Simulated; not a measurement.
# MoW (Cmmm): reference runs

Aim: a first look at MoW with PBE, on the cell as given and on a disturbed one.

Program: an electronic-structure code. These are calculated values, not measurements. Logs are shortened: lines on timing, memory, paths and dates and some standing lists are left out, and cuts for length are marked.

## 1. Starting point

The structure is orthorhombic, space group Cmmm (No. 65). The conventional cell has a = 3.159 Å, b = 4.469 Å, c = 4.487 Å, α = 90.00°, β = 90.00°, γ = 90.00°. W (site symmetry mmm) is surrounded by 4 W at 2.74 Å and 4 Mo at 2.74 Å. Around Mo (site symmetry mmm) lie 4 Mo at 2.74 Å and 4 W at 2.74 Å.

The cell comes from a database or a generator and needn't be the stable form of this composition.

## 2. Single point, PBE

The input, input.yaml:

```yaml
crystal:
  lattice:
    - [1.5792827, -2.23429939, 0.0]
    - [1.5792827, 2.23429939, 0.0]
    - [0.0, 0.0, 4.48659404]
  atoms:
    - { symbol: W, position: [0.5, 0.5, 0.5] }
    - { symbol: Mo, position: [0.0, 0.0, 0.0] }
hamiltonian:
  xc: pbe
  pseudopotentials: { kind: paw }
kpoints:
  mp_grid: { grid: [10, 10, 6] }
scf:
  occupations: { method: fermi_dirac, width: 0.05 }
output:
  forces: true
  stress: true
  eigenvalues: true
```

Potentials or basis: built-in PAW.

Launch:

```bash
$ dft run input.yaml --threads 2 --pin off --max-ram 5120MiB --backend cpu --events-out ev --progress --plain --runs-dir out
```

Log:

```text
Warning: RAYON_NUM_THREADS=2 ignored (pool sized by the plan → 2); use --threads N
Engine: dft, aarch64-unknown-linux-gnu
Pseudopotentials: kind: paw
Pseudopotential: W, paw, valence charge 14, recommended cutoff 420 eV (normal), W.paw
Pseudopotential: Mo, paw, valence charge 14, recommended cutoff 420 eV (normal), Mo.paw
Functional definition: PBE
  parameter kappa = 0.804
  parameter beta = 0.06672455060314922
  exchange = pbe_x(kappa = kappa, mu = beta*pi^2/3)
  correlation = pbe_c(beta = beta)
Crystal: 2 atoms, lattice volume = 31.663 Å³
Basis set: ecut = 420 eV, 633 PW (Γ), exchange–correlation on 40×40×60 points (8 copies of the dense FFT grid, shifted against one another)
Bands: 18, of which v1, the nominal top of the filled ones, is band 14 counted from 1 (13 counted from 0)
Symmetry: 8 space group operations
Space group: Cmmm (ITA 65), of the structure as read, at distance tolerance 3.2e-5 Å
k-points: 124 of 600
Non-local potential: W, projectors of the file, l = 0: 3, l = 1: 2, l = 2: 2, l = 3: 1
Non-local potential: Mo, projectors of the file, l = 0: 3, l = 1: 2, l = 2: 2, l = 3: 1
PAW form: soft (Blöchl's): semilocal exchange-correlation on the pseudo side does not see the compensation charge
PAW one-centre angular grid: W, 590 points (default); XC on 64 Gauss nodes
PAW one-centre angular grid: Mo, 590 points (default); XC on 64 Gauss nodes
Initial density: superposition of atomic densities (neutral atoms: chi_scale 0, normalization atom), corrected by the library's trained network
Initial wavefunctions: pseudopotential atomic-orbital guess
Functional: x = pbe(κ = 0.804, μ = 0.2195149727645171), c = pbe(β = 0.06672455060314922)
SCF iter   1: F=—  HF=-15340.836114 eV  |F-HF|=—  |Δ(HF+E_count)|=         —  Δρ=3.93e-3  dr2=1.07e-2  ethr=1.77e-3  ⟨swp⟩=5.2  Hψ=9735  notcnv=0
preconditioner: auto → none  [metal: Δε(μ)=0.007 eV  Ē_g=5.158 eV  σ=0.050 eV  W_gap=0.04  n_scr=6 (ndim 8)  ℏωp=22.9 eV  f_vac=0.000  D(μ)=1.39/eV (n_scr^D=18)  sad-step TF]
SCF iter   2: F=—  HF=-15340.836469 eV  |F-HF|=—  |Δ(HF+E_count)|=   3.55e-4  Δρ=2.98e-3  dr2=8.02e-3  ethr=3.81e-5  ⟨swp⟩=1.6  Hψ=3419  notcnv=0
SCF iter   3: F=—  HF=-15340.835581 eV  |F-HF|=—  |Δ(HF+E_count)|=   8.88e-4  Δρ=5.43e-4  dr2=4.49e-5  ethr=2.86e-5  ⟨swp⟩=1.5  Hψ=2351  notcnv=0
SCF iter   4: F=—  HF=-15340.835585 eV  |F-HF|=—  |Δ(HF+E_count)|=   4.34e-6  Δρ=1.42e-4  dr2=4.79e-6  ethr=1.60e-7  ⟨swp⟩=2.0  Hψ=3850  notcnv=0
SCF iter   5: F=—  HF=-15340.835586 eV  |F-HF|=—  |Δ(HF+E_count)|=   5.12e-7  Δρ=4.17e-5  dr2=5.32e-7  ethr=1.71e-8  ⟨swp⟩=2.0  Hψ=2932  notcnv=0
SCF iter   6: F=-15340.835586 eV  HF=-15340.835586 eV  |F-HF|=2.83e-9  |Δ(HF+E_count)|=   1.07e-8  Δρ=6.33e-6  dr2=8.67e-9  ethr=3.57e-10  ⟨swp⟩=5.1  Hψ=8449  notcnv=0
SCF 1 converged in 6 iterations: F = -15340.835586 eV  dr2 = 8.67e-9
SCF converged after 6 iterations
Free energy (F): -15340.835586 eV
Harris-Foulkes:  -15340.835586 eV  (|F-HF|=2.83e-9)
Internal energy: -15340.824128 eV  (E = F + TS)
E sigma→0 (E₀):  -15340.829857 eV
Entropy (-TS):   -0.011458 eV (-5.729 meV/atom)
Fermi energy:    21.765571 eV
--- Per-component energies (eV) ---
  E_band       = -140.079958
  E_kinetic    = 890.681669
  E_local      = -1390.197715  (includes V_loc(G=0)·N_el)
  E_nonlocal   = 142.856302
  E_hartree    = 476.595688
  E_xc         = -450.544901
  E_vxc        = -467.965867  (∫ρ·V_xc dr)
  E_paw        = -11763.573555  (= ΣΔE_a)
  E_vpaw       = -268.644322  (= ΣTr[D̂ρ^β])
  E_aug_tail   = -0.000018  (compensation charges beyond the density's cutoff)
  E_ewald      = -3246.641596
  E_smearing   = -0.011458  (= −TS)
  E_closure    = -0.000000  (closes the sum)
  Σ components = -15340.835586   (vs F -15340.835586, Δ=0.00e0)
--- Forces (eV/Å), atoms counted from 1 ---
  atom   1  W      0.00000000     0.00000000     0.00000000
  atom   2  Mo    -0.00000000     0.00000000     0.00000000
  max |Σ_I F_I| component: 1.97e-31 eV/Å
--- Stress (GPa, compression-positive) ---
        3.546169       0.000000       0.000000
        0.000000       2.610818       0.000000
        0.000000       0.000000       1.681643
  P = ⅓ Tr σ = 2.6129 GPa (26.129 kbar)
--- Band table (eV; the first three rows and the last of 124) ---
  k-point 0: bands = ["-52.3138", "-39.4567", "-16.7454", "-16.1898", "-15.9649", "-13.4097", "-13.0666", "-12.8875", "13.1351", "16.1146", "18.2685", "20.3969", "20.4020", "20.4697", "22.8139", "23.3262", "23.4908", "23.9609"]
  k-point 1: bands = ["-52.3137", "-39.4572", "-16.7173", "-16.1871", "-15.9648", "-13.4501", "-13.0712", "-12.8875", "13.4256", "16.2063", "18.3847", "20.2178", "20.3570", "20.7677", "21.9384", "23.2192", "23.4813", "23.8775"]
  k-point 2: bands = ["-52.3136", "-39.4581", "-16.6591", "-16.1818", "-15.9647", "-13.5326", "-13.0804", "-12.8874", "14.1596", "16.3391", "18.7168", "19.7640", "20.1465", "20.6173", "21.6283", "22.8778", "23.4671", "23.6092"]
  k-point 123: bands = ["-52.1934", "-39.2395", "-17.0770", "-16.6378", "-16.4302", "-14.0396", "-13.5575", "-13.3516", "16.9888", "17.2897", "18.2130", "18.2758", "20.8425", "21.2006", "21.8833", "22.0247", "25.9674", "27.4291"]
```

Run time: 1.9 s. Hardware: 2 threads of Arm Neoverse V1, shared host; peak memory 0.35 GiB.

What came out:

```yaml
Free_energy: -15340.8356 eV
Pressure: 2.6 GPa
Band_gap_on_the_k_mesh: none (metal or under the smearing width)
```

Stress tensor (GPa, compression positive):
```
3.55 0.00 0.00
0.00 2.61 0.00
0.00 0.00 1.68
```

The run has no spin-orbit coupling, so splittings on W are missing.

## 3. Single point, PBE (atoms moved at random, drawn with an rms of 0.05 Å)

input.yaml: that of step 2 with these lines changed.

```diff
@@ -6,4 +6,4 @@
   atoms:
-    - { symbol: W, position: [0.5, 0.5, 0.5] }
-    - { symbol: Mo, position: [0.0, 0.0, 0.0] }
+    - { symbol: W, position: [0.507608, 0.517117, 0.506368] }
+    - { symbol: Mo, position: [0.007107, 0.003445, 0.011405] }
 hamiltonian:
@@ -19 +19,5 @@
   eigenvalues: true
+  write_density: true
+  write_potential: true
+  elf: true
+  volumetric_format: npy
```

Potentials or basis: built-in PAW.

Launch:

```bash
$ dft run input.yaml --threads 2 --pin off --max-ram 5120MiB --backend cpu --events-out ev --progress --plain --runs-dir out
```

Wall time 11 s (2 threads of Arm Neoverse V1, shared host); peak memory 0.46 GiB.

The run converged. Its results:

```yaml
Free_energy: -15340.8278 eV
Pressure: 2.7 GPa
Largest_force: 0.399 eV/Å
Band_gap_on_the_k_mesh: none (metal or under the smearing width)
```

Forces in eV/Å, atoms in the order of the input:
```
W   -0.103 -0.195  0.332
Mo   0.103  0.195 -0.332
```

Stress tensor (GPa, compression positive):
```
 3.64  0.00 -0.04
 0.00  2.66 -0.09
-0.04 -0.09  1.90
```

Levels at points of the mesh, in eV from the Fermi level:
```tsv
k point	band 11	band 12	band 13	band 14	band 15	band 16	band 17	band 18
(0.00, 0.00, 0.00)	-3.49	-1.37	-1.36	-1.29	1.05	1.56	1.73	2.20
(0.00, 0.00, -0.50)	-2.61	-2.50	-1.90	-1.63	0.91	1.01	1.58	1.66
(0.00, -0.50, 0.00)	-3.27	-2.99	-2.09	-1.90	1.16	1.92	2.36	3.15
(0.00, -0.50, -0.50)	-3.53	-3.48	0.92	1.28	1.58	1.92	2.59	2.99
(-0.50, 0.00, 0.00)	-3.17	-3.09	-2.10	-1.89	1.15	1.94	2.35	3.16
(-0.50, 0.00, -0.50)	-3.53	-3.48	0.92	1.28	1.57	1.92	2.59	2.99
(-0.50, -0.50, 0.00)	-5.57	-3.46	1.10	1.78	2.58	4.11	4.42	4.47
(-0.50, -0.50, -0.50)	-3.59	-3.45	-0.96	-0.54	0.13	0.29	4.20	5.67
```

The run has no spin-orbit coupling, so splittings on W are missing.
